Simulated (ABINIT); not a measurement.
# Te2W (P6_3/mmc) in ABINIT: reference runs

Aim: a first look at Te2W with PBE, on the cell as given and on a disturbed one.

Program: ABINIT 10.8.3 (patched build). These are calculated values, not measurements. Logs are shortened: lines on timing, memory, paths and dates and some standing lists are left out, and cuts for length are marked. The log counts tension as positive stress, the text compression.

## 1. Starting point

It takes space group P6_3/mmc (No. 194, hexagonal). Conventional cell: a = 3.562 Å, b = 3.562 Å, c = 14.847 Å, α = 90.00°, β = 90.00°, γ = 120.00°. W (site symmetry -6m2) has 6 Te at 2.73 Å as nearest neighbours. Te (site symmetry 3m) is surrounded by 3 W at 2.73 Å.

Measurements of this composition are mostly on another form, of space group No. 31.

## 2. Single point, PBE

File run.abi:

```
# Pseudopotentials
pp_dirpath "./"
pseudos "W.GGA_PBE-JTH.xml, Te.GGA_PBE-JTH.xml"

# Structure
acell 3.5615466478 3.5615466478 14.8472257 Angstrom
rprim
     1.0000000000     0.0000000000     0.0000000000
    -0.5000000000     0.8660254038     0.0000000000
     0.0000000000     0.0000000000     1.0000000000
ntypat 2
znucl 74 52
natom 6
typat 1 1 2 2 2 2
xred
     0.6666666667     0.3333333333     0.7500000000
     0.3333333333     0.6666666667     0.2500000000
     0.3333333333     0.6666666667     0.6291849000
     0.6666666667     0.3333333333     0.3708151000
     0.6666666667     0.3333333333     0.1291849000
     0.3333333333     0.6666666667     0.8708151000

# Plane-wave basis
ecut 16.0
pawecutdg 32.0

# k points
kptopt 1
ngkpt 9 9 2
nshiftk 1
shiftk 0.0 0.0 0.0

# Exchange and correlation
ixc 11

# Bands and occupations
nband 32
occopt 3
tsmear 0.05 eV

# SCF cycle
nstep 100
tolvrs 1.0e-9

# Output
iomode 3
prtwf 0
prtden 0
prteig 0
prtebands 0
enunit 1
```

Potentials or basis: JTH PAW PBE v2.0.

The run is started by

```bash
> abinit run.abi > log 2>&1
```

run.abo:

```text
.Version 10.8.3 of ABINIT
 Symmetries : space group P6_3/m m c (#194); Bravais hP (primitive hexag.)
================================================================================
 Values of the parameters that define the memory need of the present run
     intxc =       0    ionmov =       0      iscf =      17    lmnmax =      18
     lnmax =       6     mgfft =     108  mpssoang =       3    mqgrid =    7145
     natom =       6  nloc_mem =       2    nspden =       1   nspinor =       1
    nsppol =       1      nsym =      24    n1xccc =       1    ntypat =       2
    occopt =       3   xclevel =       2
       mpw =        3408          nfft =       78732          nkpt =          24
 PAW method is used; the additional fine FFT grid is defined by:
   mgfftf=       144    nfftf =    186624
================================================================================
================================================================================

--------------------------------------------------------------------------------
------------- Echo of variables that govern the present computation ------------
--------------------------------------------------------------------------------
 -outvars: echo values of preprocessed input variables --------
            acell      6.7303477490E+00  6.7303477490E+00  2.8057190303E+01 Bohr
              amu      1.83850000E+02  1.27600000E+02
             ecut      1.60000000E+01 Hartree
           enunit           1
              ixc          11
         kptrlatt        9    0    0      0    9    0      0    0    2
          kptrlen      5.61143806E+01
            natom           6
            nband          32
            ngfft          27      27     108
          ngfftdg          36      36     144
             nkpt          24
            nstep         100
             nsym          24
           ntypat           2
           occopt           3
        pawecutdg      3.20000000E+01 Hartree
         pawxcdev           0
           prtden           0
        prtebands           0
           prteig           0
            prtwf           0
            rprim      1.0000000000E+00  0.0000000000E+00  0.0000000000E+00
                      -5.0000000000E-01  8.6602540380E-01  0.0000000000E+00
                       0.0000000000E+00  0.0000000000E+00  1.0000000000E+00
          spgroup         194
           tolvrs      1.00000000E-09
           tsmear      1.83746611E-03 Hartree
            typat      1  1  2  2  2  2
           useylm           1
           xangst      1.7807733239E+00  1.0281299579E+00  1.1135419275E+01
                      -2.6734869978E-16  2.0562599159E+00  3.7118064250E+00
                      -2.6734869978E-16  2.0562599159E+00  9.3416502173E+00
                       1.7807733239E+00  1.0281299579E+00  5.5055754827E+00
[... 191 lines left out ...]
    6      0.00000000000000    -0.00000000000000     0.39931138006317
 frms,max,avg= 1.8823719E-01 3.9931138E-01   0.000E+00  0.000E+00  0.000E+00 e/A
 length scales=  6.730347748987  6.730347748987 28.057190302539 bohr
              =  3.561546647800  3.561546647800 14.847225700000 angstroms
 Fermi (or HOMO) energy (eV) =  -3.67904   Average Vxc (eV)=  -9.98250
 Eigenvalues (   eV  ) for nkpt=  24  k points:
 kpt#   1, nband= 32, wtk=  0.00617, kpt=  0.0000  0.0000  0.0000 (reduced coord)
 -78.20828  -78.20825  -42.40673  -42.40666  -42.38160  -42.38160  -42.38154  -42.38154
 -17.34379  -17.22964  -16.17746  -15.96371  -10.20121   -9.48209   -6.96172   -6.12226
  -6.12226   -6.11640   -6.11640   -5.18619   -5.18619   -5.16827   -5.16827   -5.12108
  -4.98161   -4.19678   -1.20220   -1.19712   -1.15903   -1.06309   -0.96700   -0.92458
 prteigrs : prtvol=0 or 1, do not print more k-points.

--- !EnergyTerms
iteration_state     : {dtset: 1, }
comment             : Components of total free energy in Hartree
kinetic             :  2.36338845776341E+01
hartree             :  6.75832087662223E+01
xc                  : -3.16163337062829E+01
Ewald energy        : -9.69572717148580E+01
psp_core            :  2.52666301639407E+01
local_psp           : -1.60889714023638E+02
PAW spherical_terms :  1.62395361802725E+00
internal            : -1.71355642318955E+02
'-kT*entropy'       : -2.00794364915402E-07
total_energy        : -1.71355642519749E+02
total_energy_eV     : -4.66282457403314E+03
...

--- !EnergyTermsDC
iteration_state     : {dtset: 1, }
comment             : '"Double-counting" decomposition of free energy'
band_energy         : -4.18891241505887E+01
Ewald energy        : -9.69572717148580E+01
psp_core            :  2.52666301639407E+01
xc_dc               : -7.86259017643686E+01
PAW spherical_terms :  2.08500155731750E+01
internal            : -1.71355651892700E+02
'-kT*entropy'       : -2.00794364915402E-07
total_energy_dc     : -1.71355652093494E+02
total_energy_dc_eV  : -4.66282483454801E+03
...

--- !EnergyTermsWithPAWCore
iteration_state     : {dtset: 1, }
comment             : 'Components of total free energy, including PAW core contributions'
Total energy        : -5.94642569986989E+04
Total energy DC     : -5.94642570082727E+04
Total energy (eV)   : -1.61810486502188E+06
Total energy DC (eV): -1.61810486528239E+06
...

 Cartesian components of stress tensor (hartree/bohr^3)
  sigma(1 1)= -4.55692393E-05  sigma(3 2)=  0.00000000E+00
  sigma(2 2)= -4.55692401E-05  sigma(3 1)=  0.00000000E+00
  sigma(3 3)= -9.55836001E-05  sigma(2 1)=  0.00000000E+00

-Cartesian components of stress tensor (GPa)         [Pressure=  1.8312E+00 GPa]
- sigma(1 1)= -1.34069331E+00  sigma(3 2)=  0.00000000E+00
- sigma(2 2)= -1.34069333E+00  sigma(3 1)=  0.00000000E+00
- sigma(3 3)= -2.81216660E+00  sigma(2 1)=  0.00000000E+00

== END DATASET(S) ==============================================================
================================================================================

 -outvars: echo values of variables after computation  --------
            acell      6.7303477490E+00  6.7303477490E+00  2.8057190303E+01 Bohr
           etotal     -1.7135565209E+02
            fcart      3.4673184018E-28  2.3098352453E-28  1.4456028966E-19
                      -2.9338848015E-28 -1.3859011472E-28  1.4456028966E-19
                      -1.3335840007E-28  4.6196704907E-29 -7.7653699937E-03
                       2.6671680014E-29  1.3859011472E-28  7.7653699937E-03
                       2.6671680014E-29 -1.3859011472E-28 -7.7653699937E-03
                       2.6671680014E-29 -1.3859011472E-28  7.7653699937E-03
            rprim      1.0000000000E+00  0.0000000000E+00  0.0000000000E+00
                      -5.0000000000E-01  8.6602540380E-01  0.0000000000E+00
                       0.0000000000E+00  0.0000000000E+00  1.0000000000E+00
           strten     -4.5569239316E-05 -4.5569240140E-05 -9.5583600086E-05
                       0.0000000000E+00  0.0000000000E+00  0.0000000000E+00
           xangst      1.7807733239E+00  1.0281299579E+00  1.1135419275E+01
                      -2.6734869978E-16  2.0562599159E+00  3.7118064250E+00
                      -2.6734869978E-16  2.0562599159E+00  9.3416502173E+00
                       1.7807733239E+00  1.0281299579E+00  5.5055754827E+00
                       1.7807733239E+00  1.0281299579E+00  1.9180373673E+00
                      -2.6734869978E-16  2.0562599159E+00  1.2929188333E+01
             xred      6.6666666667E-01  3.3333333333E-01  7.5000000000E-01
                       3.3333333333E-01  6.6666666667E-01  2.5000000000E-01
                       3.3333333333E-01  6.6666666667E-01  6.2918490000E-01
                       6.6666666667E-01  3.3333333333E-01  3.7081510000E-01
                       6.6666666667E-01  3.3333333333E-01  1.2918490000E-01
                       3.3333333333E-01  6.6666666667E-01  8.7081510000E-01
 Calculation completed.
```

It took 3.5 min on 1 thread of Arm Neoverse N1, shared host; peak memory 0.21 GiB.

Results:

* Free energy: -4662.8248 eV
* Pressure: 1.8 GPa
* Largest force: 0.399 eV/Å
* Band gap on the k mesh: 0.95 eV, direct
* Valence electrons inside the program's atomic spheres: W 11.61; Te 3.17

Forces on the atoms (eV/Å):
```
W    0.000  0.000  0.000
W    0.000  0.000  0.000
Te   0.000  0.000 -0.399
Te   0.000  0.000  0.399
Te   0.000  0.000 -0.399
Te   0.000  0.000  0.399
```

Stress tensor (GPa, compression positive):
```
1.34 0.00 0.00
0.00 1.34 0.00
0.00 0.00 2.81
```

Levels at points of the mesh, in eV from the valence-band top:
```tsv
k point	band 22	band 23	band 24	band 25	band 26	band 27	band 28	band 29	band 30	band 31
(0.00, 0.00, 0.00)	-1.04	-1.04	-0.99	-0.85	-0.07	2.93	2.93	2.97	3.07	3.16
(0.00, 0.00, 0.50)	-1.05	-1.05	-1.05	-0.24	-0.24	2.94	2.94	2.94	2.95	3.23
```

Caveat: spin-orbit coupling is left out, which moves the levels of the heavy elements; an odd mesh through Γ misses points on the zone boundary, where band edges often lie; this functional lacks dispersion, which binds the layers, so the pressure and a relaxed spacing across them are unreliable.

## 3. Single point, PBE (atoms moved at random, drawn with an rms of 0.05 Å)

File run.abi:

```
pp_dirpath "./"
pseudos "W.GGA_PBE-JTH.xml, Te.GGA_PBE-JTH.xml"

acell 6.7303477444 6.7303477445 28.0571902835
rprim
     1.0000000000     0.0000000000     0.0000000000
    -0.5000000000     0.8660254038     0.0000000000
     0.0000000000     0.0000000000     1.0000000000
ntypat 2
znucl 74 52
natom 6
typat 1 1 2 2 2 2
xred
     0.6665180000     0.3387670000     0.7507170000
     0.3290710000     0.6797440000     0.2513120000
     0.3402330000     0.6670370000     0.6251520000
     0.6450050000     0.3248940000     0.3697520000
     0.6672170000     0.3595940000     0.1325890000
     0.3451450000     0.6750510000     0.8743830000
chkprim 0
chksymtnons 0
tolsym 1.0e-6

ecut 435.382180 eV
pawecutdg 32.0

kptopt 1
ngkpt 9 9 2
nshiftk 1
shiftk 0.0 0.0 0.0

ixc 11

nband 32
occopt 3
tsmear 0.05 eV

nstep 100
tolvrs 1.0e-9

iomode 3
prtwf 0
prtden 0
prteig 0
prtebands 0
prtvol 2
```

Potentials or basis: JTH PAW PBE v2.0.

The run is started by

```bash
> abinit run.abi > log 2>&1
```

Run time: 19 min. Hardware: 1 thread of Arm Neoverse N1, shared host; peak memory 0.36 GiB.

Results (log left out):

```yaml
Free_energy: -4662.7419 eV
Pressure: 1.3 GPa
Largest_force: 1.151 eV/Å
Band_gap_on_the_k_mesh: 0.77 eV, direct
Valence_electrons_inside_the_program's_atomic_spheres: W 11.55, 11.64; Te 3.16, 3.20, 3.17
```

Forces on the atoms (eV/Å):
```
W    0.476 -0.042 -0.287
W   -0.233 -0.257 -0.086
Te  -0.228  0.095  0.529
Te   0.176  0.548  0.997
Te   0.065 -0.295 -0.914
Te  -0.255 -0.049 -0.239
```

Stress tensor (GPa, compression positive):
```
 0.91 -0.37  0.14
-0.37  1.14  1.16
 0.14  1.16  1.96
```

Levels at points of the mesh, in eV from the valence-band top:
```csv
k point,band 22,band 23,band 24,band 25,band 26,band 27,band 28,band 29,band 30,band 31
"(0.00, 0.00, 0.00)",-1.05,-0.97,-0.90,-0.77,-0.12,2.77,2.80,2.92,3.00,3.07
"(0.00, 0.00, 0.50)",-1.18,-0.98,-0.78,-0.32,-0.27,2.78,2.79,2.92,3.00,3.08
```

Caveat: spin-orbit coupling is left out, which moves the levels of the heavy elements; an odd mesh through Γ misses points on the zone boundary, where band edges often lie.
